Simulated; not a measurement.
**KI, settings compared**

The command:

```bash
dft run input.yaml --threads 1 --pin off --max-ram 2560MiB --backend cpu --events-out ev --progress --plain --runs-dir out
```

The input file (plane waves):

```yaml
crystal:
  lattice:
    - [0.0, 3.49944, 3.49944]
    - [3.49944, 0.0, 3.49944]
    - [3.49944, 3.49944, 0.0]
  atoms:
    - { symbol: K, position: [0.0, 0.0, 0.0] }
    - { symbol: I, position: [0.5, 0.5, 0.5], spin: 0.8 }
kpoints:
  mp_grid: { grid: [5, 5, 5], shift: [0, 0, 0] }
magnetization:
  spin_polarized: true
scf:
  occupations: { method: fermi_dirac, width: 0.0231 }
hamiltonian:
  pseudopotentials: { kind: paw }
  xc: pbe
basis:
  ecutwfc: 420
total_charge: 1.0
output:
  forces: true
  stress: true
  eigenvalues: true
```

Origin of the cell: a database entry, scaled a little.

Output of this run (shortened):

```
SCF iter   1: F=—  HF=-9058.498490 eV  Δρ=5.19e-2  dr2=5.22e0  dr2_m=3.43e-1  M=0.913 μB ∫|m|=0.913 μB
SCF iter   2: F=—  HF=-9057.284780 eV  Δρ=3.59e-2  dr2=2.94e0  dr2_m=1.69e-1  M=0.986 μB ∫|m|=0.986 μB
SCF iter   3: F=—  HF=-9055.816435 eV  Δρ=9.04e-3  dr2=3.51e-1  dr2_m=4.88e-4  M=1.000 μB ∫|m|=1.002 μB
SCF iter   4: F=—  HF=-9055.782272 eV  Δρ=7.15e-3  dr2=2.29e-1  dr2_m=5.36e-5  M=1.000 μB ∫|m|=1.002 μB
SCF iter   5: F=—  HF=-9055.756747 eV  Δρ=1.69e-3  dr2=1.27e-2  dr2_m=1.92e-4  M=1.000 μB ∫|m|=1.003 μB
SCF iter   6: F=—  HF=-9055.768430 eV  Δρ=5.83e-4  dr2=1.49e-3  dr2_m=1.37e-5  M=1.000 μB ∫|m|=1.002 μB
SCF iter   7: F=—  HF=-9055.771967 eV  Δρ=1.81e-4  dr2=1.87e-4  dr2_m=1.16e-6  M=1.000 μB ∫|m|=1.001 μB
SCF iter   8: F=—  HF=-9055.772528 eV  Δρ=6.13e-5  dr2=1.82e-5  dr2_m=3.61e-7  M=1.000 μB ∫|m|=1.001 μB
SCF iter   9: F=—  HF=-9055.772545 eV  Δρ=1.37e-5  dr2=6.45e-7  dr2_m=6.01e-9  M=1.000 μB ∫|m|=1.001 μB
SCF iter  10: F=-9055.772548 eV  HF=-9055.772548 eV  Δρ=2.49e-6  dr2=1.55e-8  dr2_m=8.59e-11  M=1.000 μB ∫|m|=1.001 μB
SCF 1 converged in 10 iterations: F = -9055.772548 eV  dr2 = 1.55e-8
SCF converged after 10 iterations
Magnetization: 1.0000 μB (13.0000 up, 12.0000 down)
Absolute magnetization: 1.0027 μB (∫|ρ↑−ρ↓|, with the PAW one-centre terms)
Spin contamination: 0.0008 ħ² per cell (⟨S²⟩ above its minimum at these occupations)
Per-site moments (μB) at R_I (Å): [(0.015539, 1.443519), (0.804984, 1.443519)]
Free energy (F): -9055.772548 eV
Harris-Foulkes:  -9055.772548 eV  (|F-HF|=8.34e-8)
Internal energy: -9055.759859 eV  (E = F + TS)
E sigma→0 (E₀):  -9055.766204 eV
Entropy (-TS):   -0.012689 eV (-6.345 meV/atom)
Fermi energy:    1.864892 eV
--- Per-component energies (eV) ---
  E_band       = -531.183158
  E_kinetic    = 435.016917
  E_local      = -2781.509522  (includes V_loc(G=0)·N_el)
  E_nonlocal   = -79.999423
  E_hartree    = 1310.487361
  E_xc         = -255.459436
  E_vxc        = -283.201973  (∫ρ·V_xc dr)
  E_paw        = -5596.159880  (= ΣΔE_a)
  E_vpaw       = -442.463237  (= ΣTr[D̂ρ^β])
  E_aug_tail   = -0.000026  (compensation charges beyond the density's cutoff)
  E_ewald      = -2088.135851
  E_smearing   = -0.012689  (= −TS)
  E_deformation_potential = 9.975296  (in the stress; not in F)
  Σ components = -9055.772548   (vs F -9055.772548, Δ=0.00e0)
--- Forces (eV/Å), atoms counted from 1 ---
  atom   1  K     -0.000000    -0.000000     0.000000
  atom   2  I      0.000000     0.000000    -0.000000
  max |Σ_I F_I| component: 0.0 eV/Å
--- Stress (GPa, compression-positive) ---
        4.938004       0.000000      -0.000000
       -0.000000       4.938004       0.000000
        0.000000       0.000000       4.938004
  P = ⅓ Tr σ = 4.9380 GPa (49.380 kbar)
```

The same input was run again with these changes:

1. `basis.ecutrho_ratio` default → 4; `scf.mixing.algorithm` default → msr1; `scf.mixing.beta` default → 0.3
2. `accuracy` default → low; `scf.mixing.preconditioner` default → kerker_dos
3. `basis.ecutwfc` 420 → "350 eV"
4. `ENCUT` default → 60; `scf.max_iter` default → 60

```json
{"run": "base", "end": "converged", "SCF iterations": "10", "P (GPa)": "–", "max force component (eV/Å)": "0.000", "moment (μB)": "1.00", "ΔE(σ→0) (meV/atom)": "0"}
{"run": "1", "end": "converged", "SCF iterations": "11", "P (GPa)": "–", "max force component (eV/Å)": "0.000", "moment (μB)": "1.00", "ΔE(σ→0) (meV/atom)": "0.00"}
{"run": "2", "end": "converged", "SCF iterations": "15", "P (GPa)": "–", "max force component (eV/Å)": "0.000", "moment (μB)": "1.00", "ΔE(σ→0) (meV/atom)": "0.00"}
{"run": "3", "end": "converged", "SCF iterations": "10", "P (GPa)": "–", "max force component (eV/Å)": "0.000", "moment (μB)": "1.00", "ΔE(σ→0) (meV/atom)": "1.54"}
{"run": "4", "end": "input refused", "SCF iterations": "0", "P (GPa)": "–", "max force component (eV/Å)": "–", "moment (μB)": "–", "ΔE(σ→0) (meV/atom)": "–"}
```

Energies are compared only where functional, datasets, charge and starting cell are the same.

Caveats of the base run: charged cell with a uniform background, whose pressure depends on convention; no spin-orbit coupling, though heavy elements are present; one start, so the magnetic state may not be the lowest; the k mesh is coarse if the cell is a metal.

Run 3: the cutoff lies below the datasets' advice.

Time of the base run: 3 s of wall time on 1 CPU thread(s) of a shared host, from the program's own first density.
